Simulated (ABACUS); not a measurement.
TiAu under changes of volume

One of the cells (17.228 Å³/atom); the others are scaled copies at fixed shape and fractional positions:

```
Au Ti
1.0
     3.25400    0.00000    0.00000
     0.00000    3.25400    0.00000
     0.00000    0.00000    3.25400
Au Ti
1 1
Direct
  0.00000 0.00000 0.00000
  0.50000 0.50000 0.50000
```

Measurements of this composition are mostly on another form, of space group No. 51.

| Quantity | Value |
| --- | --- |
| Program | ABACUS 3.10.1 |
| Functional | PBE |
| Potentials or basis | PseudoDojo NC SR 0.4.1 PBE standard |
| Cutoff | 1361 eV |
| Density cutoff | 5442 eV |
| Basis | DZP LCAO (the cutoffs set its grid) |
| k mesh | 8 × 8 × 8 |
| Occupations | fermi-dirac, width 0.05 eV |
| Spin | no spin polarisation |

```tsv
volume (Å³/atom)	energy over the lowest point (meV/atom)	pressure (GPa)
16.194	42.42	12.3
16.538	20.53	8.3
16.883	6.87	4.7
17.228	?	?
17.572	0.00	-1.2
17.917	5.46	-3.7
18.261	16.04	-5.9
```

What does the run at 17.228 Å³/atom give?

Energy over the lowest point 0.31 meV/atom; pressure 1.6 GPa.

Worked out: A Birch-Murnaghan fit of order 3 (a polynomial in V^(-2/3)) to the other rows has its minimum at 17.41 Å³/atom with B0 = V·E''(V) = 141 GPa and B' = 4.8. It gives 0.21 meV/atom at 17.228 Å³/atom, against the run's 0.31, and -dE/dV = 1.5 GPa, against 1.6.

Energies are extrapolated to zero smearing.

Caveats: the atomic orbitals were generated for these runs and aren't a published set; the basis of atomic orbitals isn't converged, which shifts pressures, moduli and gaps.

Time and hardware: 7 timed runs behind this (PBE equation of state; inputs of 2 atoms) took 2.6 to 3.1 s of wall time each (median 2.8 s), on 4 MPI ranks of AMD EPYC 9R45 (Zen 5). Launch command: `OMP_NUM_THREADS=1 mpirun -np 4 abacus > log`. The hosts were shared with other jobs, which can slow a run.
